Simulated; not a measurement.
Two inputs for VPPbO6

Cell: a COD entry, atoms as given.

Space group P2_1/c (No. 14); a = 5.5016, b = 9.8959, c = 8.5094 Å, β = 90.47°.

```csv
site,Wyckoff,site symmetry,x,y,z
V,4e,1,0.3366,0.5884,0.4117
P,4e,1,0.6626,0.3889,0.2146
Pb,4e,1,0.8579,0.6823,0.0719
O13,4e,1,0.0810,0.6297,0.3310
O17,4e,1,0.6920,0.5709,0.5250
O21,4e,1,0.5190,0.5246,0.2266
O25,4e,1,0.8820,0.4226,0.1150
O29,4e,1,0.2560,0.6639,0.6210
O33,4e,1,0.4990,0.7804,0.3620
```

One atom of each set is listed.

Reference run. The numbers come from a DFT calculation (PBE, plane waves and PAW, scalar-relativistic, 420 eV cutoff, Γ-centred 4×2×3 k-points, Fermi–Dirac smearing 0.02 eV).

(1) The input is changed as follows: `kpoints.mp_grid.grid`: [4, 2, 3] → [1, 1, 1]. What happens to V_zz (10²¹ V/m²) and η?

Results:

(1) 

| site | V_zz reference | η reference | V_zz changed | η changed |
| --- | --- | --- | --- | --- |
| V | -7.92 | 0.73 | -8.10 | 0.70 |
| P | 1.87 | 0.68 | 1.76 | 0.64 |
| Pb | -10.81 | 0.75 | 10.81 | 0.90 |
| O13 | 3.44 | 0.11 | 3.73 | 0.20 |
| O17 | 2.28 | 0.56 | 2.48 | 0.62 |
| O21 | 8.70 | 0.46 | 8.53 | 0.43 |
| O25 | 8.14 | 0.42 | 8.02 | 0.45 |
| O29 | 9.18 | 0.65 | 8.93 | 0.67 |
| O33 | 7.71 | 0.55 | 7.64 | 0.53 |

The largest change of V_zz along a kept axis is on O13, from 3.44 to 3.73. The whole tensor moves most on Pb, by 2.10 along its most changed direction. In per cent, |V_zz| changes by +2 on V, -6 on P, -3 to +8 on O (all sites that start above 0.5, bar those whose gradient vanishes or changes sign or whose main axis turns by over 40°). On Pb the largest principal value lies along another axis in the second run, so the two V_zz can't be compared directly. SCF iterations: 10 and 10. In the changed run the k-mesh is coarser than the standard one, so its values aren't converged ones.

On the reference run: The calculated pressure of 6 GPa (PBE) comes partly from the unrelaxed atoms: it is 3.4 GPa once they are relaxed in the same cell. The largest force is 1.0 eV/Å, so the atoms aren't at the calculated equilibrium and relaxing them would move these values. Spin–orbit coupling is left out, which by the program's warning shifts gradients at and beside heavy atoms such as Pb by some per cent, and by up to a factor of two.

Timing: 3 timed runs behind this (inputs of 36 atoms) needed 4 s to 2 min of wall time each, on 4 threads of Arm Neoverse V2. Launch command: `dft run input.yaml --threads 4 --pin off --max-ram 8192MiB --backend cpu --events-out ev --progress --plain --runs-dir out`. The hosts were shared with other jobs. The program was a development build.
